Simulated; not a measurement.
Y on a Ga site in Ga2O3

Computed with a plane-wave PAW code (scalar-relativistic, PAW set soft_2): PBEsol, no spin polarisation, 420 eV cutoff, k-mesh 2×2×2 shifted by half a step.

The relaxed host crystal (Kohn–Sham gap 2.22 eV):

```cif
data_structure
_symmetry_space_group_name_H-M 'P 1'
_symmetry_Int_Tables_number 1
_cell_length_a 6.3250
_cell_length_b 6.3250
_cell_length_c 5.8105
_cell_angle_alpha 103.298
_cell_angle_beta 103.298
_cell_angle_gamma 27.879
_cell_volume 105.60
loop_
_atom_site_label
_atom_site_type_symbol
_atom_site_fract_x
_atom_site_fract_y
_atom_site_fract_z
_atom_site_occupancy
Ga1 Ga 0.34127 0.34127 0.68542 1
Ga2 Ga 0.65873 0.65873 0.31458 1
Ga3 Ga 0.90948 0.90948 0.20461 1
Ga4 Ga 0.09052 0.09052 0.79539 1
O1 O 0.50377 0.50377 0.74407 1
O2 O 0.49623 0.49623 0.25593 1
O3 O 0.82678 0.82678 0.43723 1
O4 O 0.17322 0.17322 0.56277 1
O5 O 0.16527 0.16527 0.10959 1
O6 O 0.83473 0.83473 0.89041 1
```

Supercell of 40 atoms, rows of the matrix [[1,0,1],[-1,2,0],[-2,2,1]] times the cell vectors; Y on a Ga site at (0.341, 0.341, 0.685) in fractions of the cell above. Atoms are relaxed at the host's cell.

Distances from the Y atom (Å), by shell of the perfect crystal:

```
shell      perfect crystal    relaxed, charge 0
  3 O                 1.95  2.14 (2.13 to 2.15)
  3 O  2.06 (2.02 to 2.08)  2.28 (2.26 to 2.29)
 2 Ga                 3.05                 3.11
 2 Ga                 3.11  3.26 (3.25 to 3.27)
```

| charge | gap of the cell on the mesh (eV) | carriers |
| --- | --- | --- |
| 0 | 3.37 | none in the bands |

On this mesh the host's own supercell has a gap of 3.17 eV.

Formation energy of the neutral defect: -3.39 eV, taking atoms from and to the elements' standard states (no corrections for gases), so it belongs to those chemical potentials alone.

A negative value doesn't mean that the atoms enter by themselves: with the elements as reservoirs, compounds of them would form first.

Caveats: semilocal functionals make gaps too small, which shifts levels too; small supercell, so energies and levels can be off by tenths of an eV; only one start was made, so other minima are possible.

Yttrium substitutes for gallium as an isovalent cation: Y³⁺ has an empty 4d shell and replaces Ga³⁺ without needing a compensating charge, consistent with the absence of carriers in the neutral cell. The main response is steric. The larger ion pushes all six nearest oxygens outward, the closer three from 1.95 to 2.14 Å, while the neighbouring Ga shells move less, so much of the misfit is taken up locally.

The negative formation energy reflects yttrium's stronger affinity for oxygen, which outweighs this strain when the elements are the reference. The mesh gap of 3.37 eV, against 3.17 eV for the host, gives no sign of a deep level. The increase probably comes from local compression and from weaker Y participation in the Ga 4s-derived conduction band. Both values far exceed the host's 2.22 eV because the shifted mesh misses the dispersive band minimum at Γ, so they don't establish a wider fundamental gap. Preference for this site over the tetrahedral one remains untested.

Timing: 4 of the runs behind this (inputs of 10 to 40 atoms) took 12 s to 2.1 min of wall time each, on 8 threads of Arm Neoverse N1. Among them: PBEsol single point (40 atoms), 12 s; PBEsol cell relaxation (10 atoms), 31 s; PBEsol relaxation (40 atoms), 2.1 min. Launch command: `dft run input.yaml --threads 8 --pin off --max-ram 16384MiB --backend cpu --events-out ev --progress --plain --runs-dir out`. This isn't a like-for-like benchmark. The machines were shared, so the times are rough. The program was a development build.
